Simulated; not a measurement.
Runs of the program on Ac. Symmetry: Fm-3m, No. 225, cubic system. Conventional cell: a = 5.311 Å, b = 5.311 Å, c = 5.311 Å, α = 90.00°, β = 90.00°, γ = 90.00°. Ac (site symmetry m-3m) has 12 Ac at 3.76 Å as nearest neighbours.

```csv
level,potentials or basis,spin,k mesh,cutoff (eV),pressure (GPa)
PBEsol,"all-electron LAPW, scalar-relativistic",off,9 × 9 × 9,115,3.8
PBEsol,"all-electron LAPW, relativistic spinors","SOC, no magnetisation",7 × 7 × 7,115,3.5
LDA,"all-electron LAPW, scalar-relativistic",off,9 × 9 × 9,115,(b)
PBEsol,"all-electron LAPW, scalar-relativistic",off,7 × 7 × 7,115,(a)
r2SCAN,"all-electron LAPW, scalar-relativistic",off,9 × 9 × 9,116,6.3
```

Alike in all rows: task band structure; cell as given; smearing fermi-dirac 0.05 eV; basis error allowed 0.001 eV/atom.

Q: Estimate the missing entries.

A: (a) 3.3; (b) 2.7.

Caveats: the k mesh is thin for a metal, which can move the energy by tens of meV per atom (some runs).

Run times: 5 timed runs behind this took 2.5 to 17 s of wall time each (median 2.6 s), on 2 threads of AMD EPYC 7R43 (Zen 3) or Arm Neoverse V2. The hosts were shared, and the program was a development build.
